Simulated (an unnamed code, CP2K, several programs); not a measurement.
Energy against volume for a 6-atom cell of FeP2 (Pnnm) from a materials database, at fixed shape and fractional coordinates, computed by several methods (PBE and r2SCAN, where shown, with plane waves in the unnamed code); the cell shown is that of r2SCAN. With free coordinates or axes held, a curve is too stiff, and on another method's shape its minimum isn't the method's own volume. Space group Pnnm (No. 58), orthorhombic; a = 4.929 Å, b = 5.633 Å, c = 2.717 Å in the conventional setting, 12.57 Å³ an atom. Fe is surrounded by 6 P at 2.24 Å; P is surrounded by 3 Fe at 2.24 Å and 1 P at 2.24 Å. No spin polarisation and no zero-point or thermal motion. Energies count from each curve's lowest point; fits are third-order Birch-Murnaghan.

```xyz
6
Lattice="4.9285 0.0000 0.0000 0.0000 5.6334 0.0000 0.0000 0.0000 2.7171" Properties=species:S:1:pos:R:3 pbc="T T T"
Fe    2.4643    2.8167    1.3586
Fe    0.0000    0.0000    0.0000
P     1.6199    4.8967    1.3586
P     3.3086    0.7367    1.3586
P     0.8444    2.0800    0.0000
P     4.0842    3.5534    0.0000
```

Task: PBE/DZVP (CP2K), on the shape of the cell shown, gives

| V (Å³/atom) | E (meV/atom) |
| --- | --- |
| 11.064 | 172.07 |
| 11.819 | 47.09 |
| 12.573 | 0.00 |
| 13.328 | 9.07 |
| 14.082 | 58.79 |

What equilibrium volume and bulk modulus follow?

Result: V₀ = 12.80 Å³ an atom and B₀ = 182 GPa.

Task: r2SCAN, on the shape of its own relaxed cell, gives
```
V (Å³/atom)  E (meV/atom)
     11.819         30.66
     12.196          7.24
     12.573          0.00
     12.950          6.48
     13.328         24.57
```
What equilibrium volume and bulk modulus follow?

Result: V₀ = 12.57 Å³ an atom and B₀ = 194 GPa.

light PBE (260 eV, its own mesh), on the shape of the cell shown:
```tsv
V (Å³/atom)	E (meV/atom)
11.567	91.46
12.070	37.78
12.573	0.00
13.076	1.47
13.579	30.25
14.082	58.21
```
The points scatter about a smooth fit, as a low cutoff and a light mesh can make them, so no fit is quoted.

Task: PBE, on the shape of its own relaxed cell, gives
```tsv
V (Å³/atom)	E (meV/atom)
11.935	29.81
12.316	7.08
12.697	0.00
13.078	6.19
13.459	23.61
```
What equilibrium volume and bulk modulus follow?

Result: V₀ = 12.70 Å³ an atom and B₀ = 185 GPa.

PBE/SZV (CP2K), on the shape of the cell shown:

| V (Å³/atom) | E (meV/atom) |
| --- | --- |
| 11.064 | 727.28 |
| 11.819 | 410.33 |
| 12.573 | 200.55 |
| 13.328 | 70.43 |
| 14.082 | 0.00 |

The lowest point is an end point, so the minimum isn't bracketed.

Wall time of the runs with 6 atoms in the input, where recorded: PBE single point in the unnamed code (11 runs), 0.75 to 4.1 s each; r2SCAN single point in the unnamed code (5 runs), 9 to 12 s each. They ran on 2 threads of Arm Neoverse V1. The hosts were shared, and the unnamed code was a development build.
